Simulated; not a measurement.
Starting structure of a cell relaxation (symmetry kept):

```
Ti Al N
1.0
     4.12667    0.00000    0.00000
     0.00000    4.12667    0.00000
     0.00000    0.00000    4.12667
Ti Al N
3 1 1
Cartesian
  2.0633 0.0000 2.0633
  2.0633 2.0633 0.0000
  0.0000 2.0633 2.0633
  0.0000 0.0000 0.0000
  2.0633 2.0633 2.0633
```

The calculation used DFT PBEsol, scalar-relativistic, plane waves, PAW.

Settings: cutoff 420 eV, Γ-centred mesh 10×10×10 on the computed 5-atom cell, Gaussian smearing of 0.10 eV; no spin polarisation.

Q: What does it relax to?

A: The volume falls by 0.41 Å³/atom to 13.64 Å³/atom, and the energy falls by 6.4 meV/atom. Final structure:
```yaml
crystal:
  lattice:
    - [4.08593, 0.00000, 0.00000]
    - [0.00000, 4.08593, 0.00000]
    - [0.00000, 0.00000, 4.08593]
  atoms:
    - { symbol: Ti, position: [0.50000, 0.00000, 0.50000] }
    - { symbol: Ti, position: [0.50000, 0.50000, 0.00000] }
    - { symbol: Ti, position: [0.00000, 0.50000, 0.50000] }
    - { symbol: Al, position: [0.00000, 0.00000, 0.00000] }
    - { symbol: N, position: [0.50000, 0.50000, 0.50000] }
```

Course of the relaxation (steps run on the plane waves of an earlier cell, and the basis is chosen afresh near the end, so energy and pressure can step there; trial steps that raised the energy were taken back; energies are free energies):

```csv
step,E − E_final (meV/atom),P (GPa),V (Å³/atom)
1,6.4,-4.87,14.05
2,-0.3,0.63,13.60
3,-0.3,-0.03,13.65
4,0.0,-0.07,13.65
5,0.0,0.00,13.64
6,0.0,0.00,13.64
```

Cost: 1 run of about 0.34 core-minutes, on Intel Xeon 6975P-C (Granite Rapids) (shared hosts).